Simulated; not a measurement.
TiRh, DFT, PBE, all-electron PAW with datasets made for the crystal, scalar-relativistic, run on 1 thread of Arm Neoverse V1 on a shared host.

The cell is COD entry 1523124, as deposited and not checked against the literature; nothing was relaxed. The listed cell was then made from it by scaling, straining or moving an atom.

Command: `dft run input.yaml --threads 1 --pin off --max-ram 2048MiB --backend cpu --events-out ev --progress --plain --runs-dir out`

```yaml
crystal:
  lattice:
    - [3.0496147299, 0.0, 0.0]
    - [0.0, 3.0496147299, 0.0]
    - [0.0, 0.0, 3.216]
  atoms:
    - { symbol: Ti, position: [0.5, 0.5, 0.5] }
    - { symbol: Rh, position: [0.0, 0.0, 0.0] }
kpoints:
  mp_grid: { grid: [11, 11, 10] }
scf:
  occupations: { method: fermi_dirac, width: 0.05 }
hamiltonian:
  xc: pbe
  pseudopotentials: { kind: all_electron, datasets: crystal }
output:
  forces: true
  stress: true
  eigenvalues: true
  efg: { contact_densities: true }
```

Task: How large is the problem that the program sets up?

Result: 126 irreducible k-points, 365 plane waves at Γ, 13 bands.

Task: About how long does it take, and how much memory does it use?

Result: 13 s of wall time for 10 SCF iterations, with a peak of 0.53 GiB. Times on shared machines scatter by tens of per cent.

Task: And the same cell and mesh by all-electron LAPW, asked for forces, stress, eigenvalues, on the same hardware?

Result: 39 s, peak memory 0.5 GiB.

Task: And the same cell and mesh by frozen-core PAW, asked for forces, stress, eigenvalues, efg, write_density, write_potential, elf, on the same hardware?

Result: 7.5 s, peak memory 0.4 GiB.
